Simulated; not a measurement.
# NMR crystallography of MgBr2 with Ca replacing Mg: given against relaxed positions

Start: a supercell of MgBr2 (CdI2 type, P-3m1) built from a COD entry (the entry's cell lengths or inner coordinates differ somewhat from later room-temperature determinations), with all atoms left at the host's positions.

```cif
data_CaMg7Br16
_symmetry_space_group_name_H-M 'P-3m1'
_symmetry_Int_Tables_number 164
_cell_length_a 7.6200
_cell_length_b 7.6200
_cell_length_c 12.5200
_cell_angle_alpha 90.000
_cell_angle_beta 90.000
_cell_angle_gamma 120.000
loop_
_atom_site_label
_atom_site_type_symbol
_atom_site_symmetry_multiplicity
_atom_site_Wyckoff_symbol
_atom_site_fract_x
_atom_site_fract_y
_atom_site_fract_z
Ca Ca 1 a 0.0000 0.0000 0.0000
Mg2 Mg 1 b 0.0000 0.0000 0.5000
Mg3 Mg 3 e 0.0000 0.5000 0.0000
Mg4 Mg 3 f 0.0000 0.5000 0.5000
Br9 Br 6 i 0.1667 0.3333 0.1250
Br10 Br 6 i 0.1667 0.3333 0.6250
Br13 Br 2 d 0.6667 0.3333 0.1250
Br14 Br 2 d 0.6667 0.3333 0.6250
```

One atom of each set is listed.

Level of theory: DFT, PBE, plane waves and PAW, scalar-relativistic, 420 eV cutoff, Γ-centred 3×3×2 k-points, Fermi–Dirac smearing 0.01 eV.

The largest force at the start is 0.85 eV/Å. Relaxing the ions at fixed cell moves them by 0.112 Å at most (atom 22, Br) and 0.066 Å rms. End positions:

Ca (0.0000, 0.0000, 0.0000)
Mg2 (0.0000, 0.0000, 0.5000)
Mg3 (0.0000, 0.5000, 0.0000)
Mg4 (0.0000, 0.5000, 0.5000)
Br9 (0.1751, 0.3501, 0.1264)
Br10 (0.1665, 0.3331, 0.6209)
Br13 (0.6667, 0.3333, 0.1212)
Br14 (0.6667, 0.3333, 0.6195)

```json
{"site": "Ca", "moved (Å)": "0.000", "first shell before": "6 Br at 2.70 Å", "first shell after": "6 Br at 2.80 Å", "V_zz before (10²¹ V/m²)": "-0.12", "η before": "0.00"}
{"site": "Mg2", "moved (Å)": "0.000", "first shell before": "6 Br at 2.70 Å", "first shell after": "6 Br at 2.67 Å", "V_zz before (10²¹ V/m²)": "-0.012", "η before": "0.00"}
{"site": "Mg3", "moved (Å)": "0.000", "first shell before": "6 Br at 2.70 Å", "first shell after": "6 Br at 2.67 Å", "V_zz before (10²¹ V/m²)": "0.012", "η before": "0.06"}
{"site": "Mg4", "moved (Å)": "0.000", "first shell before": "6 Br at 2.70 Å", "first shell after": "6 Br at 2.66–2.67 Å", "V_zz before (10²¹ V/m²)": "-0.021", "η before": "0.48"}
{"site": "Br9", "moved (Å)": "0.112", "first shell before": "2 Mg at 2.70 Å, 1 Ca at 2.70 Å", "first shell after": "2 Mg at 2.67 Å, 1 Ca at 2.80 Å", "V_zz before (10²¹ V/m²)": "-9.30", "η before": "0.08"}
{"site": "Br10", "moved (Å)": "0.051", "first shell before": "3 Mg at 2.70 Å", "first shell after": "3 Mg at 2.67 Å", "V_zz before (10²¹ V/m²)": "-0.70", "η before": "0.11"}
{"site": "Br13", "moved (Å)": "0.047", "first shell before": "3 Mg at 2.70 Å", "first shell after": "3 Mg at 2.67 Å", "V_zz before (10²¹ V/m²)": "-0.83", "η before": "0.00"}
{"site": "Br14", "moved (Å)": "0.069", "first shell before": "3 Mg at 2.70 Å", "first shell after": "3 Mg at 2.66 Å", "V_zz before (10²¹ V/m²)": "-0.94", "η before": "0.00"}
```

(1) How do the gradients change?

## Answers

(1) 

```json
{"site": "Ca", "V_zz after": "0.12", "η after": "0.00", "change of V_zz": "+0.24"}
{"site": "Mg2", "V_zz after": "0.087", "η after": "0.00", "change of V_zz": "+0.10"}
{"site": "Mg3", "V_zz after": "-0.21", "η after": "0.24", "change of V_zz": "–"}
{"site": "Mg4", "V_zz after": "0.11", "η after": "0.77", "change of V_zz": "–"}
{"site": "Br9", "V_zz after": "-7.24", "η after": "0.33", "change of V_zz": "+2.06"}
{"site": "Br10", "V_zz after": "-2.73", "η after": "0.04", "change of V_zz": "-2.03"}
{"site": "Br13", "V_zz after": "-3.14", "η after": "0.00", "change of V_zz": "-2.31"}
{"site": "Br14", "V_zz after": "-3.43", "η after": "0.00", "change of V_zz": "-2.49"}
```

The largest change of V_zz along a kept axis is on Br14, from -0.94 to -3.43. Where |V_zz| stays above 0.1 and the axes keep their order, η moves most on Br9, from 0.08 to 0.33. V_zz changes sign on Ca (same axis). On Mg4, Mg3 the largest principal value lies along another axis in the second run, so the two V_zz can't be compared directly. The host's own positions weren't relaxed first, so part of the change far from the defect can be the host's relaxation.

The defect repeats with the cell of 24 atoms, so it feels its images: sites between two images don't show the values beside a lone defect, and zeros or small values of η there can come from the images' arrangement. Br and Mg carry a gradient in the pure host already, so the values there aren't the defect's effect alone.
Before: The neighbours have not yet relaxed around the defect (largest force 0.85 eV/Å), so a real crystal will differ.
After: The relaxation keeps the site symmetry -3m of the start, so the impurity can't leave its site; a start off the site could end lower.

Of two timed runs behind this (inputs of 24 atoms), the shorter took 29 s of wall time and the longer 87 s, on one thread of AMD EPYC 7R13 (Zen 3). Launch command: `dft run input.yaml --threads 1 --pin off --max-ram 3072MiB --backend cpu --events-out ev --progress --plain --runs-dir out`. The machines were shared with other jobs. The program was a development build.
